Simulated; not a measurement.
A series in volume scale on PbSe

Free energy against uniform scaling of the volume at fixed shape and fractions; periodic cell, basis, potentials, k mesh and filling as listed. The results are calculated, by an electronic-structure code.

The cell before it is scaled or strained (space group Cmcm, No. 63):
```
PbSe
1.0
      2.1549    -6.1339     0.0000
      2.1549     6.1339     0.0000
      0.0000     0.0000     4.4505
Pb Se
2 2
Direct
  0.63176 0.36824 0.75000
  0.36824 0.63176 0.25000
  0.86129 0.13871 0.75000
  0.13871 0.86129 0.25000
```

Settings of every row: functional r2SCAN; dispersion none; potentials PAW; wave cutoff 530.62 eV; density cutoff 2122.5 eV; k mesh 6x6x4; k shift 0x0x0; occupations fixed; smearing width 0 eV; spin none; SCF threshold exponent -10.

Limits: no spin-orbit coupling, which can matter with elements this heavy; the cell comes from a prototype or a list of computed structures and needn't be the stable phase.

```csv
row,volume scale,V (Å³/atom),pressure (GPa),energy above lowest point (meV/atom)
1,0.92,27.06,4.89,32.7
2,0.9467,27.845,2.99,13.5
3,0.9733,28.628,1.34,3
4,1,29.413,-0.08,0
5,1.0267,30.199,-1.32,3.5
6,1.0533,30.981,?,?
7,1.08,31.766,-3.31,26.7
```

Question: what pressure and energy above lowest point should row 6 give?

Worked fit of pressure. Take u = (V_r/V)^(2/3) − 1 with V_r = 29.02 Å³ an atom, which is twice the finite (Eulerian) strain; such expansions in the strain, on which the Birch-Murnaghan equation of state is built, carry the rest volume and the bulk modulus. The shown rows have u = 0.04772, 0.02794, 0.00911, -0.00893, -0.0262, -0.05849. Least squares give pressure = 0.606 + 79.04 × u + 216.9 × u² + 174 × u³ GPa; a parabola predicts inner rows, each left out in turn, worse (root mean square 0.0094 against 0.0053 GPa). All shown rows lie on it to the printed digit. The pressure vanishes at u = -0.0078, or V = 29.36 Å³ an atom, and there the bulk modulus at fixed shape and fractions is B = −V dP/dV = (2/3)(1 + u) dP/du = 50.1 GPa. Letting shape and atoms relax would as a rule lower it, by much in layered, chain or molecular crystals. The withheld row has u = -0.04266, so the fit gives 0.606 + 79.04 × (-0.04266) + 216.9 × (-0.04266)² + 174 × (-0.04266)³ = -2.38 GPa.

The calculation gave -2.39 GPa. The fit lies 0.01 GPa (0.12 % of the column's range) above it, one unit of the last digit.

Worked fit of energy above lowest point. Take u = (V_r/V)^(2/3) − 1 with V_r = 29.02 Å³ an atom, which is twice the finite (Eulerian) strain; such expansions in the strain, on which the Birch-Murnaghan equation of state is built, carry the rest volume and the bulk modulus. The shown rows have u = 0.04772, 0.02794, 0.00911, -0.00893, -0.0262, -0.05849. Least squares give energy above lowest point = 0.62 + 165 × u + 10545 × u² + 1742 × u³ meV/atom; a parabola predicts inner rows, each left out in turn, worse (root mean square 0.083 against 0.015 meV/atom). All shown rows lie on it to the printed digit. Its lowest point lies at u = -0.0078, or V = 29.36 Å³ an atom, and the curvature there gives the bulk modulus at fixed shape and fractions, B = (4/9)(1 + u)² E″(u)/V = 50.1 GPa. Letting shape and atoms relax would as a rule lower it, by much in layered, chain or molecular crystals. The withheld row has u = -0.04266, so the fit gives 0.62 + 165 × (-0.04266) + 10545 × (-0.04266)² + 1742 × (-0.04266)³ = 12.6 meV/atom.

The calculation gave 12.6 meV/atom. The fit meets it to the printed digit.

Time and hardware: 7 timed runs behind this (inputs of 4 atoms) needed 17 to 25 s of wall time each (median 20 s), on one thread of Intel Xeon at 2.3 GHz. The hosts were shared, so the times are rough. The program was a development build.
